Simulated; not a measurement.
CuO (Tenorite) under changes of volume

One of the cells (10.135 Å³/atom); the others are scaled copies at fixed shape and fractional positions:

```xyz
4
Lattice="2.3418 -1.7113 0.0000 2.3418 1.7113 0.0000 -0.8500 0.0000 5.0579" Properties=species:S:1:pos:R:3 pbc="T T T"
Cu    0.7459   -0.8557    2.5289
Cu    1.1709    0.8557    0.0000
O     1.7043    0.2793    3.7934
O     2.1293   -0.2793    1.2645
```

```yaml
Program: an electronic-structure code
Functional: r2SCAN
Potentials_or_basis: all-electron LAPW, scalar-relativistic
Cutoff: 406 eV (chosen from the basis error)
Basis_error_allowed: 0.002 eV/atom
k_mesh: 10 × 10 × 5
Occupations: fermi-dirac, width 0.05 eV
Spin: no spin polarisation
```

| volume (Å³/atom) | energy over the lowest point (meV/atom) | pressure (GPa) | largest force (eV/Å) |
| --- | --- | --- | --- |
| 9.527 | 17.93 | 11.6 | 0.063 |
| 9.730 | 6.39 | 6.8 | 0.142 |
| 9.932 | 0.61 | 2.5 | 0.215 |
| 10.135 | 0.00 | -1.4 | 0.282 |
| 10.338 | 3.95 | -4.8 | 0.344 |
| 10.540 | 12.04 | -7.9 | 0.400 |
| 10.743 | ? | ? | ? |

Task: What does the run at 10.743 Å³/atom give?

Result: Energy over the lowest point 23.80 meV/atom; pressure -10.6 GPa; largest force 0.452 eV/Å.

Worked out: A Birch-Murnaghan fit of order 3 (a polynomial in V^(-2/3)) to the other rows has its minimum at 10.06 Å³/atom with B0 = V·E''(V) = 188 GPa and B' = 4.5 at fixed shape and positions, which overstates the stiffness. It gives 23.85 meV/atom at 10.743 Å³/atom, against the run's 23.80, and -dE/dV = -10.7 GPa, against -10.6.

Energies are extrapolated to zero smearing.

Caveats: the run has no spin polarisation.

Time and hardware: 7 timed runs behind this (r2SCAN single point; inputs of 4 atoms) needed 47 to 49 s of wall time each (median 48 s), on 2 threads of Arm Neoverse V2. Launch command: `dft run input.yaml --threads 2 --pin off --max-ram 8192MiB --backend cpu --events-out ev --progress --plain --runs-dir out`. The hosts were shared, and the program was a development build.
